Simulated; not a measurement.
Input and command of a calculation (plane waves; scalar-relativistic PAW potentials unless the input names others):

```yaml
crystal:
  lattice:
    - [2.9535689145, -2.9535689145, 0.0]
    - [2.9535689145, 0.0, -2.9535689145]
    - [10.8295557819, 3.4459288525, 3.4459288525]
  atoms:
    - { symbol: In, position: [0.34027639, -0.65972361, 0.7917] }
    - { symbol: In, position: [-0.04862361, -0.04862361, 0.4583666667] }
    - { symbol: In, position: [0.56247639, 0.56247639, 0.1250333333] }
    - { symbol: P, position: [-0.06249861, -0.06249861, 0.8750333333] }
    - { symbol: P, position: [0.54860139, 0.54860139, 0.5417] }
    - { symbol: P, position: [0.15970139, 0.15970139, 0.2083666667] }
basis:
  ecutwfc: 500
kpoints:
  mp_grid: { grid: [1, 1, 1] }
hamiltonian:
  xc: r2scan
scf:
  occupations: { method: gaussian, width: 0.05 }
  max_iter: 100
output:
  forces: true
  eigenvalues: true
  stress: true
```

```bash
dft run input.yaml --threads 2 --pin off --max-ram 5120MiB --backend cpu --events-out ev --progress --plain --runs-dir out
```

Abridged log:
```
Basis set: ecut = 500 eV, 3925 PW (Γ), exchange–correlation on 128×128×360 points (64 copies of the dense FFT grid, shifted against one another)
Bands: 33, of which v1, the nominal top of the filled ones, is band 27 counted from 1 (26 counted from 0)
Symmetry: 2 space group operations
k-points: 1
SCF iter   1: F=—  HF=-19093.381954 eV  |F-HF|=—  |Δ(HF+E_count)|=         —  Δρ=4.27e-2  dr2=4.13e0  dr2_τ=1.57e-1  ethr=1.77e-3  ⟨swp⟩=8.0  Hψ=163  notcnv=0
SCF iter   2: F=—  HF=-19092.830305 eV  |F-HF|=—  |Δ(HF+E_count)|=   5.52e-1  Δρ=2.18e-2  dr2=8.80e-1  dr2_τ=1.38e-2  ethr=1.77e-3  ⟨swp⟩=3.0  Hψ=60  notcnv=0  defer=2
SCF iter   3: F=—  HF=-19092.804329 eV  |F-HF|=—  |Δ(HF+E_count)|=   2.60e-2  Δρ=5.38e-3  dr2=4.60e-2  dr2_τ=9.66e-4  ethr=1.63e-3  ⟨swp⟩=3.0  Hψ=45  notcnv=0
automatic band count: iteration 3 solves 31 bands in place of 33: the levels show a gap, and the empty bands left out lie too high to hold charge; the band table lists the bands solved (type scf.n_extra_bands for more)
SCF iter   4: F=—  HF=-19092.819572 eV  |F-HF|=—  |Δ(HF+E_count)|=   1.52e-2  Δρ=2.21e-3  dr2=1.18e-2  dr2_τ=2.59e-4  ethr=8.51e-5  ⟨swp⟩=4.0  Hψ=69  notcnv=0
SCF iter   5: F=—  HF=-19092.818386 eV  |F-HF|=—  |Δ(HF+E_count)|=   1.19e-3  Δρ=6.70e-4  dr2=9.66e-4  dr2_τ=2.42e-5  ethr=2.19e-5  ⟨swp⟩=2.0  Hψ=39  notcnv=0
SCF iter   6: F=—  HF=-19092.818957 eV  |F-HF|=—  |Δ(HF+E_count)|=   5.70e-4  Δρ=3.17e-4  dr2=2.02e-4  dr2_τ=3.75e-6  ethr=1.79e-6  ⟨swp⟩=2.0  Hψ=44  notcnv=0
SCF iter   7: F=—  HF=-19092.818994 eV  |F-HF|=—  |Δ(HF+E_count)|=   3.72e-5  Δρ=1.02e-4  dr2=3.43e-5  dr2_τ=5.76e-7  ethr=3.74e-7  ⟨swp⟩=2.0  Hψ=40  notcnv=0
SCF iter   8: F=—  HF=-19092.818997 eV  |F-HF|=—  |Δ(HF+E_count)|=   3.52e-6  Δρ=3.28e-5  dr2=2.22e-6  dr2_τ=5.57e-8  ethr=6.35e-8  ⟨swp⟩=3.0  Hψ=41  notcnv=0
SCF iter   9: F=—  HF=-19092.818998 eV  |F-HF|=—  |Δ(HF+E_count)|=   2.57e-7  Δρ=5.97e-6  dr2=1.14e-7  dr2_τ=4.08e-9  ethr=4.12e-9  ⟨swp⟩=4.0  Hψ=68  notcnv=0
SCF iter  10: F=-19092.818998 eV  HF=-19092.818998 eV  |F-HF|=5.05e-9  |Δ(HF+E_count)|=   2.48e-8  Δρ=1.97e-6  dr2=1.26e-8  dr2_τ=4.35e-10  ethr=1.85e-10  ⟨swp⟩=7.0  Hψ=132  notcnv=0
SCF 1 converged in 10 iterations: F = -19092.818998 eV  dr2 = 1.26e-8
SCF converged after 10 iterations
Free energy (F): -19092.818998 eV
Harris-Foulkes:  -19092.818998 eV  (|F-HF|=5.05e-9)
Internal energy: -19092.818960 eV  (E = F + TS)
E sigma→0 (E₀):  -19092.818979 eV
Entropy (-TS):   -0.000038 eV (-0.006 meV/atom)
Fermi energy:    7.670832 eV
--- Forces (eV/Å), atoms counted from 1 ---
  atom   1  In    -0.63346647    -1.25116212    -1.25116212
  atom   2  In    -0.86723419    -1.02652428    -1.02652428
  atom   3  In    -0.90312609    -1.42252910    -1.42252910
  atom   4  P      0.38266651     1.55114816     1.55114816
  atom   5  P      0.87114141     1.03950183     1.03950183
  atom   6  P      1.15009332     1.10963181     1.10963181
--- Stress (GPa, compression-positive) ---
       18.411966      -4.273544      -4.273544
       -4.273540      16.687866      -8.099226
       -4.273540      -8.099226      16.687866
  P = ⅓ Tr σ = 17.2626 GPa (172.626 kbar)
```

Question: What is wrong with this input?

Answer: The fault is one k-point for a small cell (kpoints.mp_grid.grid: [7, 7, 3] → [1, 1, 1], the first being the value of the sound run). Setting it back cures it. The run converged all the same, with an energy at zero smearing 3.7 eV/atom above the reference's, pressure 17.26 GPa, largest force 2.227 eV/Å, gap on the mesh 0.27 eV, so convergence alone doesn't show that an input is right. A reference run from the same start on usual settings converged with pressure -0.72 GPa, largest force 1.118 eV/Å, gap on the mesh 0.61 eV.

The run took 5.8 s on 2 threads of Intel(R) Xeon(R) Platinum 8175M CPU @ 2.50GHz (Skylake/Cascade Lake) (shared host), peak memory 0.76 GiB.